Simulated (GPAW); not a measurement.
# PbO (Litharge) (P4/nmm) in GPAW: a series of runs

One crystal, PbO (Litharge), is run at these levels: PBE, r2SCAN; tasks: dielectric tensor, one-shot levels on a semilocal density.

Program: GPAW 26.7.0. These are calculated values, not measurements. Logs are shortened: lines on timing, memory, paths and dates and some standing lists are left out, and cuts for length are marked. The log counts tension as positive stress, the text compression.

## 1. Starting point

The structure is tetragonal, space group P4/nmm (No. 129). The conventional cell has a = 3.990 Å, b = 3.990 Å, c = 5.010 Å, α = 90.00°, β = 90.00°, γ = 90.00°. Pb (site symmetry 4mm) is surrounded by 4 O at 2.33 Å. O (site symmetry -4m2) is surrounded by 4 Pb at 2.33 Å.

## 2. Dielectric tensor, PBE

File run.py:

```python
import numpy as np
from ase.dft.bandgap import bandgap
from ase.io import read, write
from gpaw import GPAW, PW
from gpaw.response.df import DielectricFunction

atoms = read('PbO.cif')

calc = GPAW(mode=PW(600),
            xc='PBE',
            kpts={'size': (6, 6, 5), 'gamma': True},
            occupations={'name': 'fermi-dirac', 'width': 0.001},
            nbands=33,
            convergence={'density': 1e-06},
            maxiter=150,
            txt='gpaw.txt')
atoms.calc = calc
energy = atoms.get_potential_energy()
calc.write('gs.gpw')
write('result.traj', atoms)
print(f'Energy: {energy:.6f} eV')
print('Fermi level:', round(calc.get_fermi_level(), 4), 'eV')
print(f'Gap: {bandgap(calc)[0]:.4f} eV, direct: {bandgap(calc, direct=True)[0]:.4f} eV')

for size in [(9, 9, 8), (13, 13, 11)]:
    name = 'x'.join(str(n) for n in size)
    dense = calc.fixed_density(kpts={'size': size, 'gamma': True},
                               nbands=58, convergence={'bands': 52, 'eigenstates': 1e-7},
                               update_fermi_level=True, txt=f'dense-{name}.txt')
    dense.write(f'{name}.gpw', mode='all')
    df = DielectricFunction(f'{name}.gpw', frequencies=np.array([0.0]), hilbert=False, eta=0.001,
                            ecut=80, nbands=52, intraband=False, txt=f'df-{name}.txt')
    for xc in ['RPA', 'LR0.2', 'ALDA_X']:
        for direction in ['x', 'y', 'z', [0, 1, 1], [1, 0, 1], [1, 1, 0]]:
            e0, e = df.get_macroscopic_dielectric_constant(xc=xc, direction=direction)
            print(f'{name} {xc} {direction}: {e0:.4f} without, {e:.4f} with local fields')
```

File PbO.cif:

```cif
data_PbO
_cell_length_a 3.99000000
_cell_length_b 3.99000000
_cell_length_c 5.01000000
_cell_angle_alpha 90.00000000
_cell_angle_beta 90.00000000
_cell_angle_gamma 90.00000000
_space_group_name_H-M_alt 'P4/nmm'
_space_group_name_Hall 'P 4ab 2ab -1ab'
_space_group_IT_number 129
loop_
_space_group_symop_operation_xyz
'x,y,z'
'-y+1/2,x+1/2,z'
'-x,-y,z'
'y+1/2,-x+1/2,z'
'x+1/2,-y+1/2,-z'
'-y,-x,-z'
'-x+1/2,y+1/2,-z'
'y,x,-z'
'-x+1/2,-y+1/2,-z'
'y,-x,-z'
'x+1/2,y+1/2,-z'
'-y,x,-z'
'-x,y,z'
'y+1/2,x+1/2,z'
'x,-y,z'
'-y+1/2,-x+1/2,z'
loop_
_atom_site_label
_atom_site_type_symbol
_atom_site_symmetry_multiplicity
_atom_site_Wyckoff_symbol
_atom_site_fract_x
_atom_site_fract_y
_atom_site_fract_z
_atom_site_occupancy
Pb1 Pb 2 c 0.5000000000 0.0000000000 0.7600000000 1
O1 O 2 a 0.5000000000 0.5000000000 0.0000000000 1
```

Potentials or basis: GPAW PAW data sets (gpaw-data 1.2.1), pw.

On the command line:

```sh
OMP_NUM_THREADS=1 python run.py
```

gpaw.txt:

```text
__  _  _
 | _ |_)|_||  |
 |__||  | ||/\| - 26.7.0

Input parameters:
  mode=PW(ecut=600.0),
  convergence={'density': 1e-06},
  kpts=MonkhorstPack(size=(6, 6, 5), gamma=True),
  maxiter=150,
  nbands=33,
  occupations=Occupations(name='fermi-dirac', width=0.001),
  xc=XC(name='PBE')

Diagonalizing LCAO Hamiltonian
Converting LCAO to pw mode
   .---------.
  /|         |
 * |         |
 | |  Pb     |
 | |         |
 | |         |
 |Pb---------.
 |/    O    /
 O---------*

Atoms  # Å, Bohr magnetons
|   | symbol |        x |        y |        z |    initial magnetic moments |
|---|--------|----------|----------|----------|-----------------------------|
| 0 |     Pb | 1.995000 | 0.000000 | 3.807600 | ( 0.0000,  0.0000,  0.0000) |
| 1 |     Pb | 0.000000 | 1.995000 | 1.202400 | ( 0.0000,  0.0000,  0.0000) |
| 2 |      O | 1.995000 | 1.995000 | 0.000000 | ( 0.0000,  0.0000,  0.0000) |
| 3 |      O | 0.000000 | 0.000000 | 0.000000 | ( 0.0000,  0.0000,  0.0000) |

Unit cell  # Å
| periodic |        x |        y |        z |  lengths |    angles |
|----------|----------|----------|----------|----------|-----------|
|      yes | 3.990000 | 0.000000 | 0.000000 | 3.990000 | 90.000000 |
|      yes | 0.000000 | 3.990000 | 0.000000 | 3.990000 | 90.000000 |
|      yes | 0.000000 | 0.000000 | 5.010000 | 5.010000 | 90.000000 |

Number of symmetries: 8
Symmetry operations  # r_c * U_cc + t_c -> r_c
|   | kind |            matrix            |
|---|------|------------------------------|
| 0 |  E   |  1, 0, 0,  0, 1, 0,  0, 0, 1 |
| 1 |  σ   |  1, 0, 0,  0,-1, 0,  0, 0, 1 |
| 2 |  C2  |  0, 1, 0,  1, 0, 0,  0, 0,-1 |
| 3 |  S4  |  0, 1, 0, -1, 0, 0,  0, 0,-1 |
| 4 |  S4  |  0,-1, 0,  1, 0, 0,  0, 0,-1 |
| 5 |  C2  |  0,-1, 0, -1, 0, 0,  0, 0,-1 |
| 6 |  σ   | -1, 0, 0,  0, 1, 0,  0, 0, 1 |
| 7 |  C2  | -1, 0, 0,  0,-1, 0,  0, 0, 1 |

BZ-sampling:
  Number of BZ points: 180
  Number of IBZ points: 30

  Monkhorst-Pack size: [6, 6, 5]
  Monkhorst-Pack shift: [0.08333333333333333, 0.08333333333333333, 0.0]

K-points  # in reciprocal-cell coordinates
|     |                                coordinates |     weight |
|-----|--------------------------------------------|------------|
|   0 | (  0.00000000,   0.00000000,   0.00000000) | 0.00555556 |
|   1 | (  0.00000000,   0.00000000,   0.20000000) | 0.01111111 |
|   2 | (  0.00000000,   0.00000000,   0.40000000) | 0.01111111 |
|   3 | (  0.16666667,   0.00000000,   0.00000000) | 0.02222222 |
|   4 | (  0.16666667,   0.00000000,   0.20000000) | 0.04444444 |
|   5 | (  0.16666667,   0.00000000,   0.40000000) | 0.04444444 |
|   6 | (  0.16666667,   0.16666667,   0.00000000) | 0.02222222 |
|   7 | (  0.16666667,   0.16666667,   0.20000000) | 0.04444444 |
|   8 | (  0.16666667,   0.16666667,   0.40000000) | 0.04444444 |
|   9 | (  0.33333333,   0.00000000,   0.00000000) | 0.02222222 |
| ... |                                            |            |
|  29 | (  0.50000000,   0.50000000,   0.40000000) | 0.01111111 |

Plane wave coefficients: 2692
Cutoff: 600.0 eV

Spin-components: 1 (collinear spins)
Bands:           33
Projectors:      22
Spin-degeneracy: 2
Datatype:        complex128

Parallelization:
  kpt:    1
  domain: 1
  band:   1

Density:
  Valence electrons: 40.0
  Components: 1
  Grid points: [24 24 30]
  Charge: 0.0  # |e|

Potential:
  Grid points: [24 24 30]

species:
  Pb:
    name:    Lead
    Z:       82.0
    valence: 14
    core:    68
    charge:  0.0  # [|e|]
    compensation charges:
      type: gauss
      rc: 0.38  # [Å]
      lmax: 2
    cutoffs:
      filter: 2.36  # [Å]
      core: 2.43  # [Å]
    projectors
    | kind |    occ | energy [eV] | rcut [Å] |
    |------|--------|-------------|----------|
    |   6s |  2.000 |     -11.969 |    1.259 |
    |   6p |  2.000 |      -3.506 |    1.275 |
    |   5d | 10.000 |     -21.211 |    1.217 |
    |    s |        |      15.243 |    1.259 |
    |    p |        |      23.705 |    1.275 |
    |    d |        |       6.001 |    1.217 |

    Using partial waves for Pb as LCAO basis

  O:
    name:    Oxygen
    Z:       8.0
    valence: 6
    core:    2
    charge:  0.0  # [|e|]
    compensation charges:
      type: gauss
      rc: 0.21  # [Å]
      lmax: 2
    cutoffs:
      filter: 1.17  # [Å]
      core: 0.83  # [Å]
    projectors
    | kind |    occ | energy [eV] | rcut [Å] |
    |------|--------|-------------|----------|
    |   2s |  2.000 |     -23.961 |    0.688 |
    |   2p |  4.000 |      -9.029 |    0.598 |
    |    s |        |       3.251 |    0.688 |
    |    p |        |      18.182 |    0.598 |
    |    d |        |       0.000 |    0.619 |

    Using partial waves for O as LCAO basis

Reference energy: -1138630.631331  # eV

eigensolver:
  PPCG
  Converge bands: occupied
  niter=2

density mixing:
  MSR1-Mixer
  Pratt-step length: 0.05
  Maximum mixing coefficient: 0.75
  Old densities: 10
  SVD Regularization: 0.005
  Good broyden scale: 1.0
  Trust region scale: 1.0
  Backstep threshold: 4.0
  History deletion threshold: 6.0
  Fourier metric: weight=20.0, sigma=0.015

occupation numbers:
  Fermi-Dirac:
    width: 0.0010  # eV

poisson solver:
  ecut: 4800.0  # eV

xc functional:
  name: PBE with 2 nearest neighbor stencil

convergence criteria:
- Maximum integral of absolute [dens]ity change: 1e-06 electrons / valence electron
- Maximum [total energy] change in last 3 cyles: 0.0005 eV / valence electron
- Maximum integral of absolute [eigenst]ate change: 4e-08 eV^2 / valence electron
maximum number of iterations: 150

SCF iterations
|iter     | |      energy | eigst |  dens |
|---------|-|-------------|-------|-------|
|iter:   1| |  -26.327300 | +0.05 |       |
|iter:   2| |  -24.950048 | -1.27 | -0.97 |
|iter:   3| |  -22.286680 | -0.66 | -1.03 |
|iter:   4| |  -22.254423 | -2.63 | -1.51 |
|iter:   5| |  -22.251761 | -2.61 | -1.72 |
|iter:   6| |  -22.251805c| -3.63 | -2.53 |
|iter:   7| |  -22.252014c| -4.81 | -2.98 |
|iter:   8| |  -22.252002c| -5.59 | -3.57 |
|iter:   9| |  -22.252002c| -6.27 | -4.19 |
|iter:  10| |  -22.252001c| -6.89 | -4.34 |
|iter:  11| |  -22.252001c| -8.18c| -4.73 |
|iter:  12| |  -22.252001c| -8.21c| -5.30 |
|iter:  13| |  -22.252001c| -8.84c| -6.04c|

Converged in 13 steps
Energy contributions relative to reference atoms: (reference = -1138630.631331)

Energy contributions:
  Kinetic:          42.487615
  Coulomb:         -41.272580
  Zero:              0.046835
  External:          0.000000
  Xc:              -23.513871
  Entropy:          -0.000000
  Spinorbit:         0.000000
  ----------------------------
  Free energy:     -22.252001
  Extrapolated:    -22.252001

dipole moment: (-27.954141, -27.954141, -28.193417)  # |e|*Ang

Fermi level: 5.676
Eigenvalues  # (at kpt = [0.000, 0.000, 0.000])
| band index |      eig [eV] | occ [0-2] |
|------------|---------------|-----------|
|          0 |       -12.650 |     2.000 |
|        ... |               |           |
|         12 |        -1.459 |     2.000 |
|         13 |        -1.071 |     2.000 |
|         14 |         1.421 |     2.000 |
|         15 |         1.421 |     2.000 |
|         16 |         3.941 |     2.000 |
|         17 |         4.011 |     2.000 |
[... 8 lines left out ...]
|         26 |        13.083 |     0.000 |
|         27 |        13.668 |     0.000 |
|        ... |               |           |
|         32 |        21.710 |     0.000 |

Gap: 1.127 eV
Transition (v -> c):
  (s=0, k=0, n=19, [0.00, 0.00, 0.00]) -> (s=0, k=27, n=20, [0.50, 0.50, 0.00])
Direct/indirect transitions are different
Direct gap: 2.137 eV
Transition at: (s=0, k=27, n=19, [0.50, 0.50, 0.00])
# Writing to gs.gpw (mode='')
```

It took 33 min on 1 thread of Arm Neoverse N1, shared host; peak memory 2.3 GiB.

Results:

```yaml
Free_energy: -22.2520 eV
Band_gap_on_the_k_mesh: 1.13 eV, indirect (least direct gap 2.14 eV)
Electronic_dielectric_tensor_diagonal: 6.44, 6.44, 5.90
```

Electronic dielectric tensor:
```
6.44 0.00 0.00
0.00 6.44 0.00
0.00 0.00 5.90
```

Caveat: the long-wavelength limit can be off by a per cent or two; spin-orbit coupling is left out, which as a rule narrows the gap of such compounds by several tenths of an eV; an odd mesh through Γ misses points on the zone boundary, where band edges often lie.

[end of part 1 of 2]
